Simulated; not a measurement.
Runs of the program on AlIr. The structure is cubic, space group Pm-3m (No. 221). Conventional cell: a = 2.995 Å, b = 2.995 Å, c = 2.995 Å, α = 90.00°, β = 90.00°, γ = 90.00°. Ir (site symmetry m-3m) has 8 Al at 2.59 Å as nearest neighbours. Al (site symmetry m-3m) is surrounded by 8 Ir at 2.59 Å. The cell comes from a database or a generator and needn't be the stable form of this composition.

| level | gap on the mesh (eV) | pressure (GPa) | relaxed volume (Å³/atom) |
| --- | --- | --- | --- |
| PBEsol+D3(BJ) | none | 0.0 | 12.99 |
| PBEsol+D4 | none | 0.0 | 13.12 |
| PBEsol | none | 0.0 | 13.35 |
| PBEsol+D3(BJ)-ATM | none | 0.0 | (a) |

Alike in all rows: task relaxation of cell and atoms; potentials or basis built-in PAW; no spin polarisation; cell relaxed; k mesh 9 × 9 × 9; cutoff (eV) 420; smearing fermi-dirac 0.05 eV.

Question: Estimate the missing entries.

Answer: (a) 13.07.

Caveats: the plane-wave basis is chosen anew once the cell has moved, so the energies of steps on either side of that aren't comparable; the PAW data sets come from PBE, with cores solved anew for the run's functional, which leaves a small shift of forces and pressure; pairwise dispersion overbinds metals, which lowers pressure and volume (some runs).

A k mesh can miss the band edges, and the runs leave out spin-orbit coupling on Ir.

A gap of «none» marks a metal or a gap under the smearing width.

Time and hardware: 4 timed runs behind this (inputs of 2 atoms) took 2.3 to 3.4 s of wall time each, on 2 threads of Arm Neoverse V2. For example: PBEsol cell relaxation, 2.3 s; PBEsol+D3(BJ) cell relaxation, 2.6 s; PBEsol+D4 cell relaxation, 3.4 s. This isn't a like-for-like benchmark. The hosts were shared, and the program was a development build.
